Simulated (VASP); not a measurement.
# Find the fault: GaP, gap renormalisation by electron-phonon coupling

GaP, F-43m (no. 216), 2 atoms in the cell. LDA, electron-phonon self-energy by perturbation theory (Fan-Migdal and Debye-Waller); PAW potentials Ga_d, P (LDA set).

The run ends normally, but its results are wrong: change of the fundamental gap at 300 K -87.46 in place of -122.1 meV.

The input:

INCAR.step1:
```
SYSTEM = GaP
  PREC = Accurate
  ENCUT = 380
  EDIFF = 1E-8
  LREAL = .False.
  LASPH = .True.
  LWAVE = .False.
  LCHARG = .False.
  ALGO = Normal
  NELM = 100
  ISMEAR = 0
  SIGMA = 0.01
  EFERMI = MIDGAP
  GGA = CA
  IBRION = 2
  ISIF = 3
  NSW = 60
  EDIFFG = -0.001
```

INCAR.step2, as INCAR.step1 but for:
```
- IBRION = 2
- ISIF = 3
- NSW = 60
- EDIFFG = -0.001
+ LEPSILON = .True.
```

INCAR.step3:
```
SYSTEM = GaP
  PREC = Accurate
  ENCUT = 380
  EDIFF = 1E-6
  LREAL = .False.
  LASPH = .True.
  LWAVE = .False.
  LCHARG = .False.
  ALGO = Normal
  NELM = 100
  ISMEAR = 0
  SIGMA = 0.01
  EFERMI = MIDGAP
  GGA = CA
  IBRION = 6
  NFREE = 2
  POTIM = 0.015
  NSW = 1
  ELPH_POT_GENERATE = .True.
  ELPH_POT_LATTICE = 0.0000000000 2.6946746677 2.6946746677 2.6946746677 0.0000000000 2.6946746677 2.6946746677 2.6946746677 0.0000000000
  PHON_DIELECTRIC = 10.87073 0.00000 0.00000 0.00000 10.87073 0.00000 0.00000 0.00000 10.87073
  PHON_BORN_CHARGES = 2.07757 0.00000 0.00000 0.00000 2.07757 0.00000 0.00000 0.00000 2.07757 -2.07757 0.00000 0.00000 0.00000 -2.07757 0.00000 0.00000 0.00000 -2.07757
  KPAR = 2
```

INCAR.step4:
```
SYSTEM = GaP
  PREC = Accurate
  ENCUT = 380
  EDIFF = 1E-8
  LREAL = .False.
  LASPH = .True.
  LWAVE = .False.
  LCHARG = .False.
  ALGO = Normal
  NELM = 100
  ISMEAR = 0
  SIGMA = 0.01
  EFERMI = MIDGAP
  GGA = CA
  ELPH_MODE = RENORM
  ELPH_IGNORE_IMAG_PHONONS = .True.
  ELPH_SELFEN_TEMPS = 0 100 200 300 400 500 600
  ELPH_SELFEN_DELTA = 0.01
  KPAR = 8
  ELPH_NBANDS = 11
  KPOINTS_OPT_MODE = 2
  ENCUTLR = 50
```

KPOINTS.step1:
```
k-points
0
Gamma
  10 10 10
```

KPOINTS.step3:
```
Automatic mesh
0
Gamma
  2 2 2
  0 0 0
```

KPOINTS.step4:
```
Automatic mesh
0
Gamma
  6 6 6
  0 0 0
```

KPOINTS_ELPH:
```
Automatic mesh
0
Gamma
  5 5 5
  0 0 0
```

POSCAR.step1:
```
GaP
1.0
    0.0000000000      2.7252500000      2.7252500000
    2.7252500000      0.0000000000      2.7252500000
    2.7252500000      2.7252500000      0.0000000000
Ga P
1 1
Direct
    0.0000000000      0.0000000000      0.0000000000
    0.7500000000      0.7500000000      0.7500000000
```

POSCAR.step2:
```
Ga P
 1.0000000000000000
    -0.0000000000000000    2.6946746676578153    2.6946746676578153
     2.6946746676578153    0.0000000000000000    2.6946746676578153
     2.6946746676578153    2.6946746676578153    0.0000000000000000
 Ga  P
   1   1
Direct
  0.0000000000000000  0.0000000000000000 -0.0000000000000000
  0.7500000000000001  0.7500000000000001  0.7500000000000001
```

POSCAR.step3:
```
Ga P
 1.0000000000000000
     0.0000000000000000    5.3893493353156305    5.3893493353156305
     5.3893493353156305    0.0000000000000000    5.3893493353156305
     5.3893493353156305    5.3893493353156305    0.0000000000000000
 Ga  P
   8   8
Direct
  0.0000000000000000  0.0000000000000000 -0.0000000000000000
  0.0000000000000000  0.0000000000000000  0.4999999999999999
  0.0000000000000000  0.4999999999999999 -0.0000000000000000
 -0.0000000000000002  0.4999999999999998  0.5000000000000002
  0.4999999999999999  0.0000000000000000 -0.0000000000000000
  0.4999999999999998 -0.0000000000000002  0.5000000000000002
  0.4999999999999999  0.4999999999999999 -0.0000000000000000
  0.4999999999999999  0.4999999999999999  0.4999999999999999
  0.3750000000000001  0.3750000000000001  0.3750000000000001
  0.3750000000000001  0.3750000000000001  0.8750000000000001
  0.3750000000000001  0.8750000000000001  0.3750000000000000
  0.3750000000000001  0.8750000000000001  0.8750000000000001
  0.8750000000000001  0.3750000000000001  0.3750000000000000
  0.8750000000000001  0.3750000000000001  0.8750000000000001
  0.8750000000000001  0.8750000000000001  0.3750000000000001
  0.8750000000000001  0.8750000000000001  0.8750000000000001
```

Commands (each step's output is kept before the next begins):
```
cat potpaw_LDA.64/Ga_d/POTCAR potpaw_LDA.64/P/POTCAR > POTCAR
cp INCAR.step1 INCAR
cp KPOINTS.step1 KPOINTS
cp POSCAR.step1 POSCAR
mpirun -np 8 vasp_std > vasp.out
cp CONTCAR POSCAR
cp INCAR.step2 INCAR
cp POSCAR.step2 POSCAR
mpirun -np 8 vasp_std > vasp.out
cp INCAR.step3 INCAR
cp KPOINTS.step3 KPOINTS
cp POSCAR.step3 POSCAR
mpirun -np 8 vasp_std > vasp.out
cp CONTCAR_ELPH POSCAR
cp INCAR.step4 INCAR
cp KPOINTS.step4 KPOINTS
mpirun -np 8 vasp_std > vasp.out
```

## Answer

Cause: sum over filled bands and a few empty ones.

Changes that mend it:
```
(step 4)
- ELPH_NBANDS = 11
+ ELPH_NBANDS = -2
```

The working inputs serve as the yardstick here. Their own meshes and cutoffs needn't be converged.

Time and hardware: 3 timed runs behind this (inputs of 2 atoms) took 2.6 min to 2 h of wall time each, on 8 MPI ranks of Intel Xeon 6975P-C (Granite Rapids). The hosts were shared, so the times are rough.
